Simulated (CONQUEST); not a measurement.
CaGaSiH:

```xyz
8
Lattice="4.0911 0.0000 0.0000 0.0000 4.7628 0.0000 0.0000 0.0000 7.0860" Properties=species:S:1:pos:R:3 pbc="T T T"
Ga    0.0000    2.6519    0.0000
Ga    2.0455    2.6519    3.5430
Ca    0.0000    0.0000    4.7240
Ca    2.0455    0.0000    1.1810
Si    0.0000    2.0656    2.3620
Si    2.0455    2.0656    5.9050
H     0.0000    4.4056    0.0000
H     2.0455    4.4056    3.5430
```

- Program: CONQUEST 1.3
- Task: single point
- Functional: PBE
- Potentials or basis: PseudoDojo NC PBE, DZP, grid cutoff 120 Ha
- k mesh: 7 × 6 × 4
- Occupations: fermi-dirac, width 0.05 eV
- Spin: no spin polarisation

On this cell: pressure 0.7 GPa; largest force 0.110 eV/Å; band gap on the k mesh 0.20 eV.

The same run follows on a disturbed copy (atoms moved at random, drawn with an rms of 0.05 Å):

```xyz
8
Lattice="4.0911 0.0000 0.0000 0.0000 4.7628 0.0000 0.0000 0.0000 7.0860" Properties=species:S:1:pos:R:3 pbc="T T T"
Ga    0.0022    2.6654    0.0253
Ga    2.0478    2.6654    3.5683
Ca    0.0109    4.7438    4.7568
Ca    2.0565    4.7438    1.2138
Si    0.0256    2.0480    2.3337
Si    2.0711    2.0480    5.8767
H     0.0252    4.3766    0.0017
H     2.0708    4.3766    3.5446
```

Question: What changes?

Answer: The energy moves by +6.0 meV/atom; pressure 0.9 GPa; largest force 0.571 eV/Å; band gap on the k mesh 0.27 eV.

Forces in eV/Å, atoms in the order of the input:
```
Ga   0.177 -0.311 -0.444
Ga   0.177 -0.311 -0.444
Ca   0.017  0.048 -0.065
Ca   0.017  0.048 -0.065
Si  -0.170 -0.032  0.512
Si  -0.170 -0.032  0.512
H   -0.015  0.303  0.005
H   -0.015  0.303  0.005
```

Stress tensor (GPa, compression positive):
```
-0.02  0.13  0.17
 0.13  1.38 -0.51
 0.17 -0.51  1.44
```

Caveats: the box holds several primitive cells, so bands are folded and the points are those of the box's own zone; an odd mesh through Γ misses points on the zone boundary, where band edges often lie; the basis of atomic orbitals isn't converged, which shifts pressures, moduli and gaps.

Cost: of two timed runs behind this (PBE single point), the shorter took 84 s of wall time and the longer 86 s, on one thread of AMD EPYC 9R45 (Zen 5). Launch command: `Conquest`. The hosts were shared with other jobs, which can slow a run.
